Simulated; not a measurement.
# Levels of theory for K4ZnP2 (R-3m)

All numbers come from an electronic-structure code. (Simulation; spin polarisation is off.)

Structure: a 7-atom cell of K4ZnP2 started from a crystallographic database, at its r2SCAN minimum. K has 3 P at 3.36 Å and 3 Zn at 3.52 Å; K has 4 P at 3.24–3.42 Å; Zn has 2 P at 2.19 Å and 6 K at 3.52 Å; P has 1 Zn at 2.19 Å and 7 K at 3.24–3.42 Å.

Space group R-3m:H (No. 166). a = 5.634 Å, b = 5.634 Å, c = 26.096 Å, α = 90.00°, β = 90.00°, γ = 120.00°
```tsv
atom	site	symmetry	x	y	z
K	6c	3m	0.6667	0.3333	0.7180
K	6c	3m	0.3333	0.6667	0.8751
Zn	3a	-3m	0.0000	0.0000	0.0000
P	6c	3m	0.3333	0.6667	0.7508
```

Relaxed lattice by functional, symmetry kept:

| functional | k mesh | a (Å) | c (Å) | volume (Å³/atom) |
| --- | --- | --- | --- | --- |
| PBE | 6×6×6 | 5.676 | 26.296 | 34.94 |
| r2SCAN | 6×6×6 | 5.634 | 26.096 | 34.15 |

On this one geometry the levels give:
```
 level  k mesh  gap (eV)      kind  edges  least direct gap (eV)
   PBE   6×6×6      1.00  indirect  F → Γ                   1.07
r2SCAN   6×6×6      1.34  indirect  F → Γ                   1.40
 HSE06   4×4×4      1.63  indirect  F → Γ                   1.70
  PBE0   4×4×4      2.27  indirect  F → Γ                   2.34
```
PBE: smearing of 0.02 eV; the others have fixed occupations.
Wave cutoffs: 420 eV, 500 eV (r2SCAN).

The HSE06 gap is indirect, 1.63 eV (F to Γ), below the direct gap of 1.70 eV at Γ.

r2SCAN covers 53 % of the step from PBE to HSE06. All these functionals give a gap of the same kind, indirect.

r2SCAN (ground state on 4×4×4): ε∞: 3.80 along x and y, 5.13 along z. Born charges, averaged over directions: K +0.94 to +1.04, Zn +0.27, P -2.12 e. The program notes that the ground state's band table doesn't vouch for all the bands that the response reads.

Run times: 7 timed runs behind this (inputs of 7 atoms) needed 9.3 s to 2.5 min of wall time each (median 48 s), on 2 threads of AMD EPYC 7R13 (Zen 3), plus one NVIDIA H100 GPU for 3 of the runs. For example: PBE band structure, 9.3 s on 2 threads; r2SCAN single point, 14 s on 2 threads; PBE relaxation, 23 s on 2 threads; r2SCAN relaxation, 48 s on 2 threads; HSE06 single point, 80 s on one NVIDIA H100 GPU, with 2 threads; PBE0 single point, 85 s on one NVIDIA H100 GPU, with 2 threads. This isn't a like-for-like benchmark. The hosts were shared, and the program was a development build.
